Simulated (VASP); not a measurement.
# HfB (Fm-3m) in VASP: further runs

One crystal, HfB, is run at these levels: PBE; tasks: single point.

Program: VASP 6.6.1. These are calculated values, not measurements. Logs are shortened: lines on timing, memory, paths and dates and some standing lists are left out, and cuts for length are marked.

### Step 1. Starting point

Symmetry: Fm-3m, No. 225, cubic system. Conventional cell: a = 4.620 Å, b = 4.620 Å, c = 4.620 Å, α = 90.00°, β = 90.00°, γ = 90.00°. Hf (site symmetry m-3m) is surrounded by 6 B at 2.31 Å. Around B (site symmetry m-3m) lie 6 Hf at 2.31 Å.

### Step 2. Single point, PBE

The input, INCAR:

```
SYSTEM = HfB
  PREC = Low
  ENCUT = 460
  EDIFF = 1E-7
  ISMEAR = 0
  SIGMA = 0.2
  LREAL = .FALSE.
  LASPH = .TRUE.
  NELM = 100
  ALGO = Normal
  ISIF = 2
  LWAVE = .FALSE.
  LCHARG = .FALSE.
  GGA = PE
  ADDGRID = .FALSE.
```

The input, KPOINTS:

```
Automatic mesh
0
G
  11 11 11
  0 0 0
```

The input, POSCAR:

```
HfB
1.0
    0.0000000000      2.3100000000      2.3100000000
    2.3100000000      0.0000000000      2.3100000000
    2.3100000000      2.3100000000      0.0000000000
Hf B
1 1
Direct
    0.5000000000      0.5000000000      0.5000000000
    0.0000000000      0.0000000000      0.0000000000
```

Potentials or basis: VASP PAW PBE potentials, release 64 (Hf_pv, B_s).

The run is started by

```sh
cat potpaw_PBE.64/Hf_pv/POTCAR potpaw_PBE.64/B_s/POTCAR > POTCAR
mpirun -np 1 vasp_std > vasp.out
```

OUTCAR:

```text
SYSTEM = HfB
   PREC = Low
   ENCUT = 460
   EDIFF = 1E-7
   ISMEAR = 0
   LREAL = .FALSE.
   LASPH = .TRUE.
   NELM = 100
   ISIF = 2
   GGA = PE

 Found     56 irreducible k-points:

 Following reciprocal coordinates:
            Coordinates               Weight
  0.000000  0.000000  0.000000      1.000000
  0.090909  0.000000  0.000000      8.000000
  0.181818  0.000000  0.000000      8.000000
  0.272727  0.000000  0.000000      8.000000
  0.363636  0.000000  0.000000      8.000000
  0.454545  0.000000  0.000000      8.000000
   k-points           NKPTS =     56   k-points in BZ     NKDIM =     56   number of bands    NBANDS=     10
   number of dos      NEDOS =    301   number of ions     NIONS =      2
   total plane-waves  NPLWV =   5832
   dimension x,y,z NGX =    18 NGY =   18 NGZ =   18
   dimension x,y,z NGXF=    18 NGYF=   18 NGZF=   18
   ions per type =               1   1
   NGX,Y,Z   is equivalent  to a cutoff of   9.16,  9.16,  9.16 a.u.
   NGXF,Y,Z  is equivalent  to a cutoff of   9.16,  9.16,  9.16 a.u.
 SYSTEM =  HfB
   PREC   = low       normal or accurate (medium, high low for compatibility)
   ISTART =      0    job   : 0-new  1-cont  2-samecut
   ICHARG =      2    charge: 1-file 2-atom 10-const
   ISPIN  =      1    spin polarized calculation?
   LNONCOLLINEAR =      F non collinear calculations
   LSORBIT =      F    spin-orbit coupling
   LASPH  =      T    aspherical Exc in radial PAW
   ENCUT  =  460.0 eV  33.81 Ry    5.81 a.u.   5.71  5.71  5.71*2*pi/ulx,y,z
   NELM   =    100;   NELMIN=  2; NELMDL= -5     # of ELM steps
   EDIFF  = 0.1E-06   stopping-criterion for ELM
   LREAL  =      F    real-space projection
   EDIFFG = 0.1E-05   stopping-criterion for IOM
   NSW    =      0    number of steps for IOM
   IBRION =     -1    ionic relax: 0-MD 1-quasi-New 2-CG
   NFREE  =      0    steps in history (QN), initial steepest desc. (CG)
   ISIF   =      2    stress and relaxation
   ISYM   =      2    0-nonsym 1-usesym 2-fastsym
   POTIM  = 0.5000    time-step for ionic-motion
   TEBEG  =    0.0;   TEEND  =   0.0 temperature during run
   PSTRESS=    0.0 pullay stress
   NELECT =      13.0000    total number of electrons
   NUPDOWN=      -1.0000    fix difference up-down
   EMIN   =  10.00;   EMAX   =-10.00  energy-range for DOS
   EFERMI =   0.00;   METHOD = LEGACY
   ISMEAR =     0;   SIGMA  =   0.20  broadening in eV -4-tet -1-fermi 0-gaus
   EFERMI_NEDOS =   21; number of points for ismear=-14 and -15
   IALGO  =     38    algorithm
   IMIX   =      4    mixing-type and parameters
     AMIX     =   0.40;   BMIX     =  1.00
     AMIX_MAG =   1.60;   BMIX_MAG =  1.00
  volume/ion in A,a.u.               =      12.33        83.18
  Fermi-wavevector in a.u.,A,eV,Ry     =   1.322617  2.499383 23.800871  1.749315
  Thomas-Fermi vector in A             =   2.452285
   LORBIT       =      0    0 simple, 1 ext, 2 COOP (PROOUT), +10 PAW based schemes
   GGA     = PE    functional components
   LHFCALC =     F    Hartree Fock is set to
   AEXX    =    0.0000 exact exchange contribution
   IVDW    =     0    specifies the selected vdW correction
   LEPSILON=     F    determine dielectric tensor
   LRPA    =     F    only Hartree local field effects (RPA)
 non-spin polarized calculation
 Gauss-broadening in eV      SIGMA  =   0.20
  energy-cutoff  :      460.00
  volume of cell :       24.65
 maximum number of plane-waves:       564
   NGX = 11   NGY = 11   NGZ = 11

 number of electron      12.9999907 magnetization

 Free energy of the ion-electron system (eV)
  ---------------------------------------------------
  ext. energy  EPLUGINS =         0.00000000
  ---------------------------------------------------
  free energy    TOTEN  =       -17.15760603 eV

  energy without entropy =      -17.13504684  energy(sigma->0) =      -17.14632644

 E-fermi :   5.7695     XC(G=0): -12.2675

 val. band max:        5.7664184159   @ k =   0.2727   0.1818   0.0000
 cond. band min:       5.7764230119   @ k =   0.1818   0.0000   0.0000
 fundamental gap:      0.0100045960
 Fermi energy:         5.7695309264

 k-point     1 :       0.0000    0.0000    0.0000
  band No.  band energies     occupation
      1     -22.5688      2.00000
      2     -22.5687      2.00000
      3     -22.5687      2.00000
      4      -3.8448      2.00000
      5       7.9326      0.00000
      6       7.9326      0.00000
      7       7.9326      0.00000
      8       9.6861      0.00000
      9       9.6863      0.00000
     10       9.6863      0.00000

 k-point     2 :       0.0909    0.0000    0.0000
  band No.  band energies     occupation
      1     -22.6307      2.00000
      2     -22.5750      2.00000
      3     -22.5749      2.00000
      4      -3.6056      2.00000
      5       7.1477      0.00000
      6       7.6573      0.00000
      7       7.6574      0.00000
      8       8.6704      0.00000
      9       8.6704      0.00000
     10      10.0918      0.00000

 k-point     3 :       0.1818    0.0000    0.0000
  band No.  band energies     occupation
      1     -22.7935      2.00000
      2     -22.5917      2.00000
      3     -22.5916      2.00000
      4      -2.9289      2.00000
      5       5.7764      0.96113
      6       6.4970      0.00000
      7       6.4971      0.00000
      8       9.0835      0.00000
      9       9.0835      0.00000
     10      10.5627      0.00000

 k-point     4 :       0.2727    0.0000    0.0000
  band No.  band energies     occupation
      1     -22.9990      2.00000
      2     -22.6135      2.00000
      3     -22.6135      2.00000
      4      -1.9255      2.00000
      5       4.3927      2.00000
      6       5.4679      1.96703
      7       5.4680      1.96698
      8      10.0325      0.00000
      9      10.0325      0.00000
     10      11.0162      0.00000

 k-point     5 :       0.3636    0.0000    0.0000
  band No.  band energies     occupation
      1     -23.1809      2.00000
      2     -22.6334      2.00000
      3     -22.6333      2.00000
      4      -0.7488      2.00000
      5       3.1099      2.00000
      6       4.7603      2.00000
      7       4.7604      2.00000
      8      11.1895      0.00000
      9      11.1895      0.00000
     10      11.7256      0.00000

 k-point     6 :       0.4545    0.0000    0.0000
  band No.  band energies     occupation
      1     -23.2860      2.00000
      2     -22.6451      2.00000
      3     -22.6451      2.00000
      4       0.4021      2.00000
      5       1.9692      2.00000
      6       4.4021      2.00000
      7       4.4022      2.00000
      8      12.1225      0.00000
      9      12.1225      0.00000
     10      12.8534      0.00000

 [... further k-points ...]

------------------------ aborting loop because EDIFF is reached ----------------------------------------

  FORCE on cell =-STRESS in cart. coord.  units (eV):
  Direction    XX          YY          ZZ          XY          YZ          ZX
  --------------------------------------------------------------------------------------
  -------------------------------------------------------------------------------------
  Total        4.7182759      4.7182759      4.7182759     -0.0000000      0.0000000      0.0000000
  in kB      306.6394196    306.6394196    306.6394196     -0.0000000      0.0000000      0.0000000
  external PRESSURE =     306.6394196 kB  Pullay stress =       0.0000000 kB

 VOLUME and BASIS-vectors are now :
 -----------------------------------------------------------------------------
  energy-cutoff  :      460.00
  volume of cell :       24.65
      direct lattice vectors                 reciprocal lattice vectors
     0.000000000  2.310000000  2.310000000    -0.216450216  0.216450216  0.216450216
     2.310000000  0.000000000  2.310000000     0.216450216 -0.216450216  0.216450216
     2.310000000  2.310000000  0.000000000     0.216450216  0.216450216 -0.216450216

 POSITION                                       TOTAL-FORCE (eV/Angst)
 -----------------------------------------------------------------------------------
      2.31000      2.31000      2.31000        -0.000000     -0.000000      0.000000
      0.00000      0.00000      0.00000         0.000000      0.000000     -0.000000
 -----------------------------------------------------------------------------------
    total drift:                                0.000000      0.000000      0.000000

  FREE ENERGIE OF THE ION-ELECTRON SYSTEM (eV)
  ---------------------------------------------------
  free  energy   TOTEN  =       -17.1576060280 eV

  energy  without entropy=      -17.1350468446  energy(sigma->0) =      -17.14632644
```

Wall time 4 s (1 thread of Intel Xeon 6975P-C (Granite Rapids), shared host); peak memory 0.11 GiB.

These settings aren't checked as converged: the numbers below hold their error.

Results:

| Item | Value |
| --- | --- |
| Free energy | -17.1576 eV |
| Pressure | 30.7 GPa |
| Band gap on the k mesh | none (metal or under the smearing width) |

Caveat: the pressure on the cell as given is tens of GPa.

### Step 3. Single point, PBE

INCAR is that of step 2.

KPOINTS is that of step 2.

The input, POSCAR:

```
HfB
1.0
    0.0000000000      2.3100000000      2.3100000000
    2.3100000000      0.0000000000      2.3100000000
    2.3100000000      2.3100000000      0.0000000000
Hf B
1 1
Direct
    0.5151560000      0.4972490000      0.5170180000
   -0.0078840000     -0.0130770000      0.0248910000
```

Potentials or basis: VASP PAW PBE potentials, release 64 (Hf_pv, B_s).

The run is started by

```sh
cat potpaw_PBE.64/Hf_pv/POTCAR potpaw_PBE.64/B_s/POTCAR > POTCAR
mpirun -np 1 vasp_std > vasp.out
```

Run time: 34 s. Hardware: 1 thread of Intel Xeon 6975P-C (Granite Rapids), shared host; peak memory 0.25 GiB.

The run converged, but some of its settings lie outside the range that counts as converged, so its numbers aren't taken as properties of the crystal.

What came out:

| Quantity | Value |
| --- | --- |
| Free energy | -17.1166 eV |
| Pressure | 31.2 GPa |
| Largest force | 0.976 eV/Å |
| Band gap on the k mesh | none (metal or under the smearing width) |

### Step 4. For comparison

An earlier run on the cell as given: functional PBE; potentials or basis VASP PAW PBE potentials, release 64 (Hf_pv, B); cutoff 520 eV; k mesh 10 × 10 × 10; occupations fermi-dirac, width 0.05 eV; no spin polarisation.

* Pressure: 30.5 GPa
* Band gap on the k mesh: none (metal or under the smearing width)
